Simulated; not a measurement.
## Convergence notes, G0W0 on Cs3Bi (Fm-3m)

Cs3Bi (Fm-3m) from a database structure, relaxed with r2SCAN; one-shot G0W0 without spin-orbit coupling. The values are computed, spin-unpolarised, and not measurements.

```
CELL_PARAMETERS angstrom
0.00000 4.68049 4.68049
4.68049 0.00000 4.68049
4.68049 4.68049 0.00000
ATOMIC_POSITIONS crystal
Cs 0.25000 0.25000 0.25000
Cs 0.75000 0.75000 0.75000
Cs 0.50000 0.50000 0.50000
Bi 0.00000 0.00000 0.00000
```

Gaps are read over the mesh points alone. G0W0 here is at a finite number of bands, screening cutoff and k mesh, not at the basis limit.
```tsv
start	potentials	frequency model	mesh	empty bands	screening cutoff (eV)	Kohn-Sham gap (eV)	G0W0 gap (eV)	rough cost
r2SCAN	PAW	contour deformation	2×2×2	333	80	0.75	0.92	50 core-seconds
r2SCAN	PAW	contour deformation	2×2×2	771	140	0.75	0.96	4 core-minutes
r2SCAN	PAW	contour deformation	2×2×2	1417	210	0.75	0.96	30 core-minutes
HSE06	PAW	contour deformation	2×2×2	771	140	0.79	1.04	18 core-minutes
PBE	PAW	contour deformation	2×2×2	771	140	0.25	0.72	3 core-minutes
r2SCAN	PAW	Godby-Needs pole	2×2×2	771	140	0.75	0.96	4 core-minutes
r2SCAN	PAW	contour deformation	4×4×4	333	80	0.81	1.11	5 core-minutes
r2SCAN	norm-conserving	contour deformation	2×2×2	771	140	0.74	0.97	7 core-minutes
```

The quasiparticle gap on this mesh is 0.96 eV (X to Γ), against 0.75 eV from r2SCAN: +0.21 eV. Renormalisation factors Z lie between 0.69 and 0.73.

Raising bands and cutoff together moves the gap by +0.04 eV (80 to 140 eV), then 0.00 eV (140 to 210 eV); the last step is small, which bounds nothing strictly. Starting from HSE06 (0.79 eV against r2SCAN's 0.75 eV) gives 1.04 eV, +0.08 eV from G0W0@r2SCAN at the same screening cutoff. Starting from PBE (0.25 eV against r2SCAN's 0.75 eV) gives 0.72 eV, -0.24 eV from G0W0@r2SCAN at the same screening cutoff. The Godby-Needs plasmon pole differs from contour deformation by 0.00 eV. A 4×4×4 mesh in place of 2×2×2 changes the opening over r2SCAN by +0.12 eV (the gap on the mesh by +0.19 eV, the r2SCAN gap by +0.06 eV). Norm-conserving potentials (wave cutoff 1007 eV against 500 eV) shift the quasiparticle gap by +0.01 eV and the r2SCAN gap by -0.01 eV. r2SCAN runs take a wave cutoff of 500 eV.

The program warns that the k mesh is coarse for exact exchange in some of these runs, so their gaps aren't converged.

Hardware for the timed runs behind this: 2 threads of Arm Neoverse V2. The hosts were shared with other jobs. The program was a development build.
